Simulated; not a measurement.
Crystal: CsI.

```
CELL_PARAMETERS angstrom
4.56670 0.00000 0.00000
0.00000 4.56670 0.00000
0.00000 0.00000 4.56670
ATOMIC_POSITIONS crystal
Cs 0.00000 0.00000 0.00000
I 0.50000 0.50000 0.50000
```

Base run:

```yaml
Program: an electronic-structure code
Functional: LDA
Potentials_or_basis: all-electron LAPW, scalar-relativistic
Cutoff: 91 eV (chosen from the basis error)
Basis_error_allowed: 0.001 eV/atom
k_mesh: 6 × 6 × 6
Occupations: fermi-dirac, width 0.05 eV
Spin: no spin polarisation
```

Its results: band gap on the k mesh 3.53 eV, indirect (least direct gap 3.62 eV); pressure -1.4 GPa.

Question: The run is repeated on the same cell with these changes: functional from LDA to revPBE. What comes out?

Answer: Band gap on the k mesh 4.11 eV, indirect (least direct gap 4.20 eV); pressure 1.7 GPa.

revPBE binds less tightly than LDA, so the same cell stands under more pressure.

Caveats: spin-orbit coupling is left out, which moves the levels of the heavy elements.

Wall times with 2 atoms in the input: revPBE band structure, 3.1 s on one thread of AMD EPYC 9R45 (Zen 5); LDA band structure, 7.7 s on one thread of Arm Neoverse V1. The times give a sense of scale, and aren't a controlled comparison. The hosts were shared, and the program was a development build.
